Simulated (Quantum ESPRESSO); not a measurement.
A run of Quantum ESPRESSO 7.5:

Contents of pw.in:

```
&CONTROL
  calculation = 'scf'
  prefix = 'pwscf'
  outdir = './tmp'
  pseudo_dir = './pseudo'
  tprnfor = .true.
  tstress = .true.
  disk_io = 'nowf'
/
&SYSTEM
  ibrav = 0
  nat = 4
  ntyp = 2
  ecutwfc = 88
  nbnd = 26
  occupations = 'smearing'
  smearing = 'fd'
  degauss = 0.00367493
/
&ELECTRONS
  conv_thr = 8d-10
  electron_maxstep = 120
  mixing_beta = 0.5
/
ATOMIC_SPECIES
Ga    69.7230 Ga_ONCV_PBE-1.2.upf
P     30.9738 P_ONCV_PBE-1.2.upf
CELL_PARAMETERS angstrom
   3.8417188846    0.0000000000    0.0000000000
  -1.9208594423    3.3270261483    0.0000000000
   0.0000000000    0.0000000000    6.3329327300
ATOMIC_POSITIONS crystal
Ga     0.3333333333    0.6666666667    0.0000544900
Ga     0.6666666667    0.3333333333    0.5000544900
P      0.3333333333    0.6666666667    0.3739455100
P      0.6666666667    0.3333333333    0.8739455100
K_POINTS automatic
4 4 1 0 0 0
```

Potentials or basis: SG15 PBE 1.2.

Run with:

```console
$ OMP_NUM_THREADS=1 mpirun -n 2 pw.x -in pw.in > pw.out
```

Hardware: 2 MPI ranks on Arm Neoverse V2, on a shared host.

**Question.** How long does it take, and how much memory?

**Answer.** Run time: 9 s on 2 MPI ranks on Arm Neoverse V2, on a shared host, peak memory 0.14 GiB a rank. Counts: scf iterations 9, k pools 1, bands 26, k points 4, g dense 60911.
